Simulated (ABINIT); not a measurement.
**AlP: band structure with TB-mBJ**

**Measured values to compare with.**

From a printed reference work, data compilation, for a bulk crystal of AlP at 4.2 K: band gap 2.505 eV (indirect).

AlP:

```xyz
2
Lattice="0.0000 2.7255 2.7255 2.7255 0.0000 2.7255 2.7255 2.7255 0.0000" Properties=species:S:1:pos:R:3 pbc="T T T"
P     4.0882    4.0882    4.0882
Al    0.0000    0.0000    0.0000
```

```yaml
Program: ABINIT 10.8.3 (patched build)
Task: band structure
Functional: TB-mBJ
Potentials_or_basis: JTH PAW LDA v2.0
Cutoff: 653 eV
k_mesh: 8 × 8 × 8
Occupations: fermi-dirac, width 0.05 eV
Spin: no spin polarisation
Fine-grid_cutoff: 1251.72 eV
```

The band gap on the k mesh is 2.38 eV, indirect (least direct gap 4.28 eV) and the band gap along the path is 2.38 eV, indirect (least direct gap 4.28 eV). The valence electrons inside the program's atomic spheres are P 1.57; Al 0.74.

Levels at the corners of the path, in eV from the valence-band top:
```tsv
point	band 1	band 2	band 3	band 4	band 5	band 6	band 7	band 8	band 9
Γ	-11.44	0.00	0.00	0.00	4.28	5.13	5.13	5.13	9.53
X	-9.16	-5.13	-2.06	-2.06	2.38	3.14	12.19	12.19	12.69
W	-9.11	-4.76	-3.02	-2.65	5.00	6.63	6.67	7.18	12.48
K	-9.19	-4.86	-3.24	-1.69	3.18	5.75	9.24	9.36	10.40
Γ	-11.44	0.00	0.00	0.00	4.28	5.13	5.13	5.13	9.53
L	-9.80	-5.32	-0.76	-0.76	3.56	5.48	5.48	9.29	12.14
U	-9.19	-4.86	-3.24	-1.69	3.18	5.75	9.24	9.36	10.40
W	-9.11	-4.76	-3.02	-2.65	5.00	6.63	6.67	7.18	12.48
L	-9.80	-5.32	-0.76	-0.76	3.56	5.48	5.48	9.29	12.14
K	-9.19	-4.86	-3.24	-1.69	3.18	5.75	9.24	9.36	10.40
```

Run time: 4.5 min on 1 thread of Arm Neoverse V1 (shared host), peak memory 0.17 GiB.

A measured gap of AlP is 2.505 eV (indirect; 4.2 K; a printed reference work, data compilation); the calculated 2.38 eV misses it by -0.13 eV. The value is that of TB-mBJ, without temperature or zero-point motion.

Caveat: the constant c of TB-mBJ comes from the pseudo density here, which moves gaps by up to 0.3 eV between sets of potentials.
